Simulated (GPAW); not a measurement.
CSO:

```
S O C
1.0
     2.60072   -3.62786    0.00000
     2.60072    3.62786    0.00000
    -0.93099    0.00000    4.14162
S O C
1 1 1
Direct
  0.31168 0.31168 0.99850
  0.78374 0.78374 0.43643
  0.58039 0.58039 0.24835
```

The cell comes from a database or a generator and needn't be the stable form of this composition.

Base run:

| Quantity | Value |
| --- | --- |
| Program | GPAW 26.7.0 |
| Functional | PBE |
| Potentials or basis | GPAW PAW data sets (gpaw-data 1.2.1) |
| Cutoff | 800 eV |
| Basis | pw |
| k mesh | 7 × 7 × 7 |
| Occupations | fermi-dirac, width 0.05 eV |
| Spin | no spin polarisation |

Its results: band gap on the k mesh 4.92 eV, indirect (least direct gap 5.00 eV); pressure 0.2 GPa; largest force 0.842 eV/Å.

**Question.** The run is repeated on the same cell with these changes: functional from PBE to r2SCAN; k mesh from 7 × 7 × 7 to 4 × 4 × 4. What comes out?

**Answer.** Band gap on the k mesh 5.37 eV, indirect (least direct gap 5.46 eV); pressure -1.6 GPa; largest force 1.473 eV/Å.

Several settings changed at once, so the effect can't be laid on one alone.

Caveats: an odd mesh through Γ misses points on the zone boundary, where band edges often lie (some runs); the PAW data sets were made with another functional, which shifts forces and pressure a little (some runs).

Wall-clock times with 3 atoms in the input: PBE single point, 45 s on one thread of AMD EPYC 9R45 (Zen 5); r2SCAN band structure, 4.1 min on one thread of Arm Neoverse V2. The times give a sense of scale, and aren't a controlled comparison. The hosts were shared with other jobs.
